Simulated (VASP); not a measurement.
Wanted: the native input for a VASP 6.6.1 run.

```
Task                   : single point
Functional             : PBE
Dispersion             : D3(BJ)
Potentials or basis    : VASP PAW PBE potentials, release 64 (H, C)
Cutoff                 : 520 eV
k mesh                 : 6 × 6 × 6
Occupations            : gaussian, width 0.05 eV
Spin                   : no spin polarisation
Dipole correction      : no
Further INCAR settings : ALGO = Normal; EDIFF = 1e-07; NBANDS = 12
```

The structure of H4C lies in POSCAR:

```
H4C
1.0
   -2.4789246809      2.4789246809      2.4789246809
    2.4789246809     -2.4789246809      2.4789246809
    2.4789246809      2.4789246809     -2.4789246809
H C
4 1
Direct
    0.0000000000      0.0000000000      0.7463128700
    0.7463128700      0.0000000000      0.0000000000
    0.0000000000      0.7463128700      0.0000000000
    0.2536871300      0.2536871300      0.2536871300
    0.0285247384     -0.0285247384      0.0000000000
```

The cell comes from a database or a generator and needn't be the stable form of this composition.

The cell isn't the ideal one: all C atoms moved -0.200 Å, as atom 5 along Cartesian [1 -1 0].

The input as run:

INCAR

```
ALGO = Normal
EDIFF = 1E-7
ENCUT = 520
GGA = PE
ISIF = 2
ISMEAR = 0
IVDW = 12
LASPH = T
LCHARG = F
LREAL = F
LWAVE = F
NBANDS = 12
NELM = 100
PREC = Accurate
SIGMA = 0.05
```

KPOINTS

```
k-points
0
Gamma
  6 6 6
```

Potentials or basis: VASP PAW PBE potentials, release 64 (H, C).

Command:

```bash
$ cat potpaw_PBE.64/H/POTCAR potpaw_PBE.64/C/POTCAR > POTCAR
$ mpirun -np 1 vasp_std > vasp.out
```

Results of the run:

```yaml
Pressure: 2.4 GPa
Largest_force: 11.660 eV/Å
Band_gap_on_the_k_mesh: 6.29 eV, direct
Dispersion_energy_per_atom: -0.025 eV
```

Caveat: forces of over 1 eV/Å show positions far from the minimum, so gaps and moduli don't describe the material at rest.

Wall time 20 s on 1 thread of AMD EPYC 9R45 96-Core Processor (Zen 5), on a shared host, peak memory 0.17 GiB.
